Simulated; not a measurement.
The calculation used DFT PBE, scalar-relativistic, plane waves, PAW. All cells share a 420 eV cutoff and Γ-centred k meshes spaced about 0.3 Å⁻¹ or finer (0.25 for metals, 2π included). Collinear spin in cells that started with moments and kept them past the coarse steps, no spin elsewhere.

All energies are static (0 K, no zero-point motion). All come from trial cells, and lower structures may exist.

Task: Order these relaxed structures of MnAs by energy, lowest first, with the energy over the lowest of them.
A.

Space group P4/nmm:1 (No. 129). a = 3.325 Å, b = 3.325 Å, c = 5.220 Å, α = 90.00°, β = 90.00°, γ = 90.00°
| atom | site | symmetry | x | y | z |
| --- | --- | --- | --- | --- | --- |
| Mn | 2c | 4mm | 0.5000 | 0.0000 | 0.6600 |
| As | 2c | 4mm | 0.0000 | 0.5000 | 0.8153 |

B.

Space group P6_3/mmc (No. 194). a = 3.656 Å, b = 3.656 Å, c = 5.502 Å, α = 90.00°, β = 90.00°, γ = 120.00°
```json
{"atom": "Mn", "site": "2a", "symmetry": "-3m.", "x": "0.0000", "y": "0.0000", "z": "0.5000"}
{"atom": "As", "site": "2d", "symmetry": "-6m2", "x": "0.3333", "y": "0.6667", "z": "0.7500"}
```

C.

Space group Fm-3m (No. 225). a = 5.167 Å, b = 5.167 Å, c = 5.167 Å, α = 90.00°, β = 90.00°, γ = 90.00°
| atom | site | symmetry | x | y | z |
| --- | --- | --- | --- | --- | --- |
| Mn | 4a | m-3m | 0.0000 | 0.0000 | 0.0000 |
| As | 4b | m-3m | 0.5000 | 0.0000 | 0.0000 |

Result: B (0 meV/atom), A (111 meV/atom), C (149 meV/atom). Forms: B nickel arsenide type, P6_3/mmc, moments up to 2.9 μB; A P4/nmm, moments up to 2.3 μB; C rock salt type, Fm-3m, moments up to 3.6 μB. Counting As atoms around Mn (those within 1.25 times the shortest such distance or 1.15 times the sum of covalent radii; a plus sign parts nearer from farther groups): B has Mn 6; A has Mn 5+1; C has Mn 6.

The magnetic state reached may not be the lowest. With atoms moved at random, P6_3/mmc came back. Without a clear test, and held by symmetry: P4/nmm and Fm-3m. The P6_3/mmc cell has the structure into which a cell as deposited in COD relaxes. Some candidate types were left out of the draw beforehand, so a known form may be missing.

Cost: 8 of the runs behind this (PBE cell relaxation; inputs of 2 to 4 atoms) needed 22 to 93 s of wall time each (median 45 s), on one thread of AMD EPYC 9R45 (Zen 5). Launch command: `dft run input.yaml --threads 1 --pin off --max-ram 2560MiB --backend cpu --events-out ev --progress --plain --runs-dir out`. The hosts were shared, and the program was a development build.
